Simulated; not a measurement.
**LaPtGe**

Level of theory: DFT, PBE, scalar-relativistic, no spin polarisation; plane waves to 420 eV with PAW datasets, 10×10×10 k-mesh, Gaussian smearing of 0.05 eV. The datasets are the program's generated set soft_2.

```
CELL_PARAMETERS angstrom
-2.15097 2.15097 7.57661
2.15097 -2.15097 7.57661
2.15097 2.15097 -7.57661
ATOMIC_POSITIONS crystal
Ge 0.66936 0.16936 0.50000
Ge 0.91936 0.91936 0.00000
La 0.24942 0.74942 0.50000
La 0.49942 0.49942 0.00000
Pt 0.83521 0.33521 0.50000
Pt 0.08521 0.08521 0.00000
```

The chain of runs began from a structure of the Materials Project database, expanded in volume; all values here are this work's own. Such entries can be computed or ordered models and not known phases.

The run above is the reference. The same cell was run again with other input settings; several of them aren't fit for production, so the rows show the settings' effect and aren't properties of the material.

```tsv
keys changed	outcome	ΔE (meV/atom)	P (GPa)	gap on the mesh (eV)	cell moment (μB)	largest force component (eV/Å)	SCF iterations	rough core-seconds	new warnings
none (reference)	converged	0.0	0.0	metal	–	0.004	–	–	–
kpoints.mp_grid.grid: [10, 10, 10] → [12, 12, 12]	converged	-0.9	-0.1	metal	–	0.036	8	70	–
scf.algorithm: "direct_min"; kpoints.mp_grid.shift: [0.5, 0.5, 0.5]	converged	-0.2	0.0	metal	–	0.012	7	180	–
basis.xc_grid: 3; scf.occupations.width: 0.05 → null; scf.occupations.method: "gaussian" → "tetrahedron"	converged	-0.3	-0.1	metal	–	0.010	8	50	band table not solved further; tetrahedron derivatives may miss energy slope
scf.initial_density.chi_scale: 0.0	converged	0.0	0.0	metal	–	0.004	10	50	–
basis.xc_grid: 4; scf.n_extra_bands: 16	converged	0.0	0.0	metal	–	0.004	8	40	–
```

These changes also left energy (to 0.1 meV/atom), pressure, gap, moment and forces as in the reference: scf.initial_density.chi_scale: 0.3 | scf.n_extra_bands: 1.

ΔE is the energy with the smearing extrapolated to zero. It is left out where the change alters the Hamiltonian or the spin treatment. The varied runs start from atomic densities (corrected by the program's trained start where that serves), with the default search for lower states unless a row changes it.

**Question.** What happens with these changes: kpoints.mp_grid.grid: [10, 10, 10] → [8, 8, 8]; scf.mixing.algorithm: "anderson"; scf.mixing.beta: 0.7; scf.mixing.ndim: 4; hamiltonian.hubbard: {"sites": [{"species": "Pt", "l": "d", "u_eff": 5.0}], "double_counting": "fll"}?

**Answer.** outcome converged, P (GPa) 1.6, gap on the mesh (eV) metal, largest force component (eV/Å) 0.094, SCF iterations 11, rough core-seconds 40, new warnings filled band counts differ across k points.

Changing scf.initial_density.chi_scale only steers the path to self-consistency, so the energy stays within 0.5 meV/atom.

1 further run (cut off, refused for memory, with changed atoms or starts, or in doubt) is left out.

Of the reference: These numbers lack spin–orbit coupling.

Hardware used for the timed runs behind this: 4 threads of Intel Xeon 6975P-C (Granite Rapids). The hosts were shared with other jobs. The program was a development build.
